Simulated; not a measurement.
RbCl:

```
Rb Cl
1.0
     3.93597    0.00000    0.00000
     0.00000    3.93597    0.00000
     0.00000    0.00000    3.93597
Rb Cl
1 1
Direct
  0.00000 0.00000 0.00000
  0.50000 0.50000 0.50000
```

Measurements of this composition are mostly on another form, of space group No. 225.

Program: an electronic-structure code. Alike in all runs: cell as given. Hardware: 1 thread of Arm Neoverse V1 (shared host).

Question: Order these runs on this cell by their wall time, lowest first.
A. task projected density of states; level revPBE; potentials or basis built-in PAW; spin off; k mesh 4 × 4 × 4; cutoff (eV) 800; smearing gaussian 0.02 eV; other keys hamiltonian.xc = revpbe; basis.ecutwfc = 800 eV
B. task single point; level LDA; potentials or basis PseudoDojo stringent (PBE files); spin SOC, no magnetisation; k mesh 7 × 7 × 7; cutoff (eV) 789; smearing cold 0.05 eV
C. task optical spectrum; level revPBE; potentials or basis built-in PAW earlier set; spin off; k mesh 7 × 7 × 7; cutoff (eV) 660; smearing fermi-dirac 0.15 eV; broadening 0.2 eV; other keys hamiltonian.xc = revpbe; scf.mixing.preconditioner = none

Answer: A (2 s), B (16 s), C (32 s).

Caveats: odd divisions of the mesh miss points on the zone boundary, where band edges often lie, so the gap on the mesh can be too wide (some runs); spectra need much finer meshes, so this one isn't converged (some runs); independent-particle spectra lack excitons (some runs).

Runs at the PBE level aren't shown here.
